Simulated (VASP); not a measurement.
# HfTe2 in VASP: further runs

Runs on HfTe2. Level: PBE+D3(BJ). Tasks: single point.

Everything below comes from runs of VASP 6.6.1. Logs are shortened: lines on timing, memory, paths and dates and some standing lists are left out, and cuts for length are marked.

### Step 1. The cell of the first run

The cell holds a slab with vacuum, 6 atoms: a = 3.903 Å, b = 3.903 Å, c = 24.685 Å, α = 90.00°, β = 90.00°, γ = 120.00°.

### Step 2. Single point, PBE+D3(BJ)

INCAR reads:

```
PREC     = Accurate       # precision mode
ENCUT    = 400            # plane-wave cutoff, eV
EDIFF    = 1E-6           # SCF threshold, eV
ISMEAR   = 0              # smearing method
SIGMA    = 0.1            # smearing width, eV
LREAL    = False          # projectors in reciprocal space
LASPH    = True           # aspherical terms in the spheres
NELM     = 120            # most SCF steps
ALGO     = Normal         # electronic algorithm
ISIF     = 2              # what is computed and relaxed
LWAVE    = False          # write WAVECAR
LCHARG   = False          # write CHGCAR
LDIPOL   = True         
IDIPOL   = 3            
DIPOL    = 0.5 0.5 0.416
GGA      = PE             # functional
IVDW     = 12             # dispersion correction
NBANDS   = 31             # bands
GGA_COMPAT= False        
NELMDL   = -8
```

KPOINTS reads:

```
regular mesh
0
Gamma
  9 9 1
```

POSCAR reads:

```
HfTe2
1.0
    3.9029809583      0.0000000000      0.0000000000
   -1.9514904792      3.3800806604      0.0000000000
    0.0000000000      0.0000000000     24.6851090912
Te Hf
4 2
Direct
    0.6666666667      0.3333333333      0.1822961358
    0.3333333333      0.6666666667      0.3278314273
    0.3333333333      0.6666666667      0.5032408202
    0.0000000000      1.0000000000      0.6487761116
    0.0000000000      0.0000000000      0.2550637816
   -0.3333333333      0.3333333333      0.5760084659
```

Potentials or basis: VASP PAW PBE potentials, release 64 (Te, Hf_pv).

Run with:

```
$ cat potpaw_PBE.64/Te/POTCAR potpaw_PBE.64/Hf_pv/POTCAR > POTCAR
$ mpirun -np 1 vasp_std > vasp.out
```

OUTCAR:

```text
PREC = Accurate
   ENCUT = 400
   EDIFF = 1E-6
   ISMEAR = 0
   LREAL = False
   LASPH = True
   NELM = 120
   ISIF = 2
   GGA = PE
   IVDW = 12
   NELMDL = -8
 IVDW          = 12

 ion  position               nearest neighbor table
   1  0.667  0.333  0.182-   5 2.88   5 2.88   5 2.88
   2  0.333  0.667  0.328-   5 2.88   5 2.88   5 2.88
   3  0.333  0.667  0.503-   6 2.88   6 2.88   6 2.88
   4  0.000  0.000  0.649-   6 2.88   6 2.88   6 2.88
   5  0.000  0.000  0.255-   2 2.88   2 2.88   2 2.88   1 2.88   1 2.88   1 2.88
   6  0.667  0.333  0.576-   3 2.88   3 2.88   4 2.88   4 2.88   4 2.88   3 2.88

  LATTYP: Found a hexagonal cell.
 ALAT       =     3.9029809583
 C/A-ratio  =     6.3246808926

  Lattice vectors:

 A1 = (   3.9029809583,   0.0000000000,   0.0000000000)
 A2 = (  -1.9514904792,   3.3800806604,   0.0000000000)
 A3 = (   0.0000000000,   0.0000000000,  24.6851090912)

Analysis of symmetry for initial positions (statically):
=====================================================================
 Subroutine PRICEL returns:
 Original cell was already a primitive cell.

 Routine SETGRP: Setting up the symmetry group for a
 hexagonal supercell.

 Subroutine GETGRP returns: Found 12 space group operations
 (whereof  6 operations were pure point group operations)
 out of a pool of 24 trial point group operations.

The static configuration has the point symmetry C_3v.
 The point group associated with its full space group is D_3d.

Analysis of symmetry for dynamics (positions and initial velocities):
=====================================================================
 Subroutine PRICEL returns:
 Original cell was already a primitive cell.

 Routine SETGRP: Setting up the symmetry group for a
 hexagonal supercell.

 Subroutine GETGRP returns: Found 12 space group operations
 (whereof  6 operations were pure point group operations)
 out of a pool of 24 trial point group operations.

The dynamic configuration has the point symmetry C_3v.
 The point group associated with its full space group is D_3d.

 Subroutine INISYM returns: Found 12 space group operations
 (whereof  6 operations are pure point group operations),
 and found     1 'primitive' translations

----------------------------------------------------------------------------------------

                                     Primitive cell

  volume of cell :     325.6556

  direct lattice vectors                    reciprocal lattice vectors
     3.902980958  0.000000000  0.000000000     0.256214419  0.147925464  0.000000000
    -1.951490479  3.380080660  0.000000000     0.000000000  0.295850928  0.000000000
     0.000000000  0.000000000 24.685109091     0.000000000  0.000000000  0.040510252

  length of vectors
     3.902980958  3.902980958 24.685109091     0.295850928  0.295850928  0.040510252

  position of ions in fractional coordinates (direct lattice)
     0.666666667  0.333333333  0.182296136
     0.333333333  0.666666667  0.327831427
     0.333333333  0.666666667  0.503240820
     0.000000000  0.000000000  0.648776112
     0.000000000  0.000000000  0.255063782
     0.666666667  0.333333333  0.576008466

  ion indices of the primitive-cell ions
   primitive index   ion index
                 1           1
                 2           2
                 3           3
                 4           4
                 5           5
                 6           6

----------------------------------------------------------------------------------------

 KPOINTS: regular mesh

Automatic generation of k-mesh.
 Grid dimensions read from file:
 generate k-points for:    9    9    1

 Generating k-lattice:

  Cartesian coordinates                     Fractional coordinates (reciprocal lattice)
     0.028468269  0.016436163  0.000000000     0.111111111 -0.000000000  0.000000000
     0.000000000  0.032872325  0.000000000     0.000000000  0.111111111  0.000000000
     0.000000000  0.000000000  0.040510252     0.000000000  0.000000000  1.000000000

  Length of vectors
     0.032872325  0.032872325  0.040510252

  Shift w.r.t. Gamma in fractional coordinates (k-lattice)
     0.000000000  0.000000000  0.000000000

 Subroutine IBZKPT returns following result:
 ===========================================

 Found     12 irreducible k-points:

 Following reciprocal coordinates:
            Coordinates               Weight
  0.000000  0.000000  0.000000      1.000000
  0.111111  0.000000  0.000000      6.000000
  0.222222  0.000000  0.000000      6.000000
  0.333333  0.000000  0.000000      6.000000
  0.444444  0.000000  0.000000      6.000000
  0.111111  0.111111  0.000000      6.000000
  0.222222  0.111111  0.000000     12.000000
  0.333333  0.111111  0.000000     12.000000
  0.444444  0.111111  0.000000      6.000000
  0.222222  0.222222  0.000000      6.000000
  0.333333  0.222222  0.000000     12.000000
  0.333333  0.333333  0.000000      2.000000
   k-points           NKPTS =     12   k-points in BZ     NKDIM =     12   number of bands    NBANDS=     31
   number of dos      NEDOS =    301   number of ions     NIONS =      6
   total plane-waves  NPLWV = 127008
   dimension x,y,z NGX =    28 NGY =   28 NGZ =  162
   dimension x,y,z NGXF=    56 NGYF=   56 NGZF=  324
   ions per type =               4   2
   NGX,Y,Z   is equivalent  to a cutoff of  11.93, 11.93, 10.91 a.u.
   NGXF,Y,Z  is equivalent  to a cutoff of  23.85, 23.85, 21.82 a.u.
 SYSTEM =  unknown system
   PREC   = accura    normal or accurate (medium, high low for compatibility)
   ISTART =      0    job   : 0-new  1-cont  2-samecut
   ICHARG =      2    charge: 1-file 2-atom 10-const
   ISPIN  =      1    spin polarized calculation?
   LNONCOLLINEAR =      F non collinear calculations
   LSORBIT =      F    spin-orbit coupling
   LASPH  =      T    aspherical Exc in radial PAW
   ENCUT  =  400.0 eV  29.40 Ry    5.42 a.u.   6.36  6.36 40.26*2*pi/ulx,y,z
   NELM   =    120;   NELMIN=  2; NELMDL= -8     # of ELM steps
   EDIFF  = 0.1E-05   stopping-criterion for ELM
   LREAL  =      F    real-space projection
   EDIFFG = 0.1E-04   stopping-criterion for IOM
   NSW    =      0    number of steps for IOM
   IBRION =     -1    ionic relax: 0-MD 1-quasi-New 2-CG
   NFREE  =      0    steps in history (QN), initial steepest desc. (CG)
   ISIF   =      2    stress and relaxation
   ISYM   =      2    0-nonsym 1-usesym 2-fastsym
   POTIM  = 0.5000    time-step for ionic-motion
   TEBEG  =    0.0;   TEEND  =   0.0 temperature during run
   PSTRESS=    0.0 pullay stress
   NELECT =      44.0000    total number of electrons
   NUPDOWN=      -1.0000    fix difference up-down
   EMIN   =  10.00;   EMAX   =-10.00  energy-range for DOS
   EFERMI =   0.00;   METHOD = LEGACY
   ISMEAR =     0;   SIGMA  =   0.10  broadening in eV -4-tet -1-fermi 0-gaus
   EFERMI_NEDOS =   21; number of points for ismear=-14 and -15
   IALGO  =     38    algorithm
   IMIX   =      4    mixing-type and parameters
     AMIX     =   0.40;   BMIX     =  1.00
     AMIX_MAG =   1.60;   BMIX_MAG =  1.00
  volume/ion in A,a.u.               =      54.28       366.27
  Fermi-wavevector in a.u.,A,eV,Ry     =   0.840052  1.587468  9.601461  0.705687
  Thomas-Fermi vector in A             =   1.954371
   LORBIT       =      0    0 simple, 1 ext, 2 COOP (PROOUT), +10 PAW based schemes
   GGA     = PE    functional components
   LHFCALC =     F    Hartree Fock is set to
   AEXX    =    0.0000 exact exchange contribution
   IVDW    =    12    specifies the selected vdW correction
   LEPSILON=     F    determine dielectric tensor
   LRPA    =     F    only Hartree local field effects (RPA)
 non-spin polarized calculation
 Gauss-broadening in eV      SIGMA  =   0.10
  energy-cutoff  :      400.00
  volume of cell :      325.66
 maximum number of plane-waves:      5955
 NGX is ok and might be reduce to    28
   NGX = 13   NGY = 13   NGZ = 81

 dipolmoment           0.000000      0.000000      0.000411 electrons x Angstroem

 number of electron      44.0000000 magnetization

 dipolmoment           0.000000      0.000000     -0.000007 electrons x Angstroem

 Free energy of the ion-electron system (eV)
  ---------------------------------------------------
  ext. energy  EPLUGINS =         0.00000000
  ---------------------------------------------------
  free energy    TOTEN  =       -37.31095816 eV

  energy without entropy =      -37.29663408  energy(sigma->0) =      -37.30379612

 E-fermi :   0.8981     XC(G=0):  -5.8470

 val. band max:        0.8541676367   @ k =   0.1111   0.0000   0.0000
 cond. band min:       0.9384589017   @ k =   0.4444   0.0000   0.0000
 fundamental gap:      0.0842912649
 Fermi energy:         0.8980990430

 k-point     1 :       0.0000    0.0000    0.0000
  band No.  band energies     occupation
      1     -30.5647      2.00000
      2     -30.5647      2.00000
      3     -30.5647      2.00000
      4     -30.5647      2.00000
      5     -30.5609      2.00000
      6     -30.5608      2.00000
[... 23 lines left out ...]
     30       5.0931      0.00000
     31       5.1056      0.00000

 k-point     2 :       0.1111    0.0000    0.0000
  band No.  band energies     occupation
      1     -30.5741      2.00000
      2     -30.5740      2.00000
      3     -30.5669      2.00000
      4     -30.5668      2.00000
      5     -30.5588      2.00000
      6     -30.5588      2.00000
[... 23 lines left out ...]
     30       4.5225      0.00000
     31       4.9832      0.00000

 k-point     3 :       0.2222    0.0000    0.0000
  band No.  band energies     occupation
      1     -30.5977      2.00000
      2     -30.5976      2.00000
      3     -30.5723      2.00000
      4     -30.5723      2.00000
      5     -30.5536      2.00000
      6     -30.5535      2.00000
[... 23 lines left out ...]
     30       4.3887      0.00000
     31       4.9416      0.00000

 k-point     4 :       0.3333    0.0000    0.0000
  band No.  band energies     occupation
      1     -30.6243      2.00000
      2     -30.6242      2.00000
      3     -30.5785      2.00000
      4     -30.5785      2.00000
      5     -30.5476      2.00000
      6     -30.5476      2.00000
[... 23 lines left out ...]
     30       4.8938      0.00000
     31       5.2289      0.00000

 k-point     5 :       0.4444    0.0000    0.0000
  band No.  band energies     occupation
      1     -30.6416      2.00000
      2     -30.6415      2.00000
      3     -30.5826      2.00000
      4     -30.5826      2.00000
      5     -30.5437      2.00000
      6     -30.5437      2.00000
[... 23 lines left out ...]
     30       4.5756      0.00000
     31       5.3791      0.00000
[... 134 lines left out ...]
     30       4.6409      0.00000
     31       4.7916      0.00000

 k-point    10 :       0.2222    0.2222    0.0000
  band No.  band energies     occupation
      1     -30.6255      2.00000
      2     -30.6255      2.00000
      3     -30.5917      2.00000
      4     -30.5917      2.00000
      5     -30.5450      2.00000
      6     -30.5450      2.00000
[... 23 lines left out ...]
     30       4.1638      0.00000
     31       5.4471      0.00000

 k-point    11 :       0.3333    0.2222    0.0000
  band No.  band energies     occupation
      1     -30.6315      2.00000
      2     -30.6315      2.00000
      3     -30.6021      2.00000
      4     -30.6020      2.00000
      5     -30.5421      2.00000
      6     -30.5421      2.00000
[... 23 lines left out ...]
     30       4.3378      0.00000
     31       5.0823      0.00000

 k-point    12 :       0.3333    0.3333    0.0000
  band No.  band energies     occupation
      1     -30.6196      2.00000
      2     -30.6196      2.00000
      3     -30.6196      2.00000
      4     -30.6196      2.00000
      5     -30.5411      2.00000
      6     -30.5411      2.00000
[... 23 lines left out ...]
     30       4.7794      0.00000
     31       4.7794      0.00000

------------------------ aborting loop because EDIFF is reached ----------------------------------------

 vacuum level on the upper side and lower side of the slab       (xc-potential included)        -0.178        -0.178

 Edisp (eV)   -2.02855

 E8    (eV) :    -1.0039

  FORCE on cell =-STRESS in cart. coord.  units (eV):
  Direction    XX          YY          ZZ          XY          YZ          ZX
  --------------------------------------------------------------------------------------
  -------------------------------------------------------------------------------------
  Total      -0.18101    -0.18101    -1.04686     0.00000     0.00000     0.00000
  in kB      -0.89056    -0.89056    -5.15039     0.00000     0.00000     0.00000
  external pressure =       -2.31 kB  Pullay stress =        0.00 kB

 VOLUME and BASIS-vectors are now :
 -----------------------------------------------------------------------------
  energy-cutoff  :      400.00
  volume of cell :      325.66
      direct lattice vectors                 reciprocal lattice vectors
     3.902980958  0.000000000  0.000000000     0.256214419  0.147925464  0.000000000
    -1.951490479  3.380080660  0.000000000     0.000000000  0.295850928  0.000000000
     0.000000000  0.000000000 24.685109091     0.000000000  0.000000000  0.040510252

 POSITION                                       TOTAL-FORCE (eV/Angst)
 -----------------------------------------------------------------------------------
      1.95149      1.12669      4.50000        -0.000000     -0.000000      0.051585
     -0.00000      2.25339      8.09255        -0.000000      0.000000      0.016221
     -0.00000      2.25339     12.42255         0.000000      0.000000     -0.016221
      0.00000      0.00000     16.01511         0.000000      0.000000     -0.051585
      0.00000      0.00000      6.29628        -0.000000     -0.000000      0.038947
      1.95149      1.12669     14.21883         0.000000     -0.000000     -0.038947
 -----------------------------------------------------------------------------------
    total drift:                               -0.000000      0.000000     -0.000159

  FREE ENERGIE OF THE ION-ELECTRON SYSTEM (eV)
  ---------------------------------------------------
  free  energy   TOTEN  =       -39.3395044660 eV

  energy  without entropy=      -39.3251803901  energy(sigma->0) =      -39.33234243

 vacuum level on the upper side and lower side of the slab         5.522         5.525
```

Run time: 3.2 min. Hardware: 1 thread of Intel Xeon (Emerald Rapids), shared host; peak memory 0.38 GiB.

Results:

* Free energy: -39.3395 eV
* Largest force: 0.052 eV/Å
* Band gap on the k mesh: zero (bands 22 and 23 overlap by 0.60 eV)
* Dispersion energy per atom: -0.338 eV

Forces in eV/Å, atoms in the order of the input:
```
Te   0.000  0.000  0.052
Te   0.000  0.000  0.016
Te   0.000  0.000 -0.016
Te   0.000  0.000 -0.052
Hf   0.000  0.000  0.039
Hf   0.000  0.000 -0.039
```

Caveat: spin-orbit coupling is left out, which moves the levels of the heavy elements.

### Step 3. Single point, PBE+D3(BJ)

INCAR reads:

```
PREC     = Accurate       # precision mode
ENCUT    = 400            # plane-wave cutoff, eV
EDIFF    = 1E-6           # SCF threshold, eV
ISMEAR   = 0              # smearing method
SIGMA    = 0.1            # smearing width, eV
LREAL    = F              # projectors in reciprocal space
LASPH    = T              # aspherical terms in the spheres
NELM     = 120            # most SCF steps
ALGO     = Normal         # electronic algorithm
ISIF     = 2              # what is computed and relaxed
LWAVE    = F              # write WAVECAR
LCHARG   = F              # write CHGCAR
LDIPOL   = T            
IDIPOL   = 3            
DIPOL    = 0.5 0.5 0.407
GGA      = PE             # functional
IVDW     = 12             # dispersion correction
NBANDS   = 31             # bands
GGA_COMPAT= F            
NELMDL   = -8
```

KPOINTS is that of step 2.

POSCAR reads:

```
HfTe2
1.0
    3.9029809583      0.0000000000      0.0000000000
   -1.9514904792      3.3800806604      0.0000000000
    0.0000000000      0.0000000000     24.6851090912
Te Hf
4 2
Direct
    0.6666666667      0.3333333333      0.1822961358
    0.3333333333      0.6666666667      0.3278314273
    0.3333333333      0.6666666667      0.4870367192
    0.0000000000      1.0000000000      0.6325720107
    0.0000000000      0.0000000000      0.2550637816
   -0.3333333333      0.3333333333      0.5598043649
```

Potentials or basis: VASP PAW PBE potentials, release 64 (Te, Hf_pv).

Run with:

```
$ cat potpaw_PBE.64/Te/POTCAR potpaw_PBE.64/Hf_pv/POTCAR > POTCAR
$ mpirun -np 1 vasp_std > vasp.out
```

Wall time 4.7 min (1 thread of Intel Xeon 8481C, shared host); peak memory 0.38 GiB.

The run converged. Its results:

```
Free energy                : -39.3751 eV
Largest force              : 0.060 eV/Å
Band gap on the k mesh     : zero (bands 22 and 23 overlap by 0.63 eV)
Dispersion energy per atom : -0.347 eV
```

Forces on the atoms (eV/Å):
```
Te   0.000  0.000  0.047
Te   0.000  0.000 -0.052
Te   0.000  0.000  0.052
Te   0.000  0.000 -0.047
Hf   0.000  0.000  0.060
Hf   0.000  0.000 -0.060
```

Levels at points of the mesh, in eV from the Fermi level:
| k point | band 18 | band 19 | band 20 | band 21 | band 22 | band 23 | band 24 | band 25 | band 26 | band 27 |
| --- | --- | --- | --- | --- | --- | --- | --- | --- | --- | --- |
| (0.00, 0.00, 0.00) | -1.09 | 0.49 | 0.49 | 0.56 | 0.56 | 0.85 | 1.03 | 1.03 | 1.03 | 1.03 |

Caveat: spin-orbit coupling is left out, which moves the levels of the heavy elements.

The gap in the log of VASP goes by the Fermi energy; the results here count the filled bands.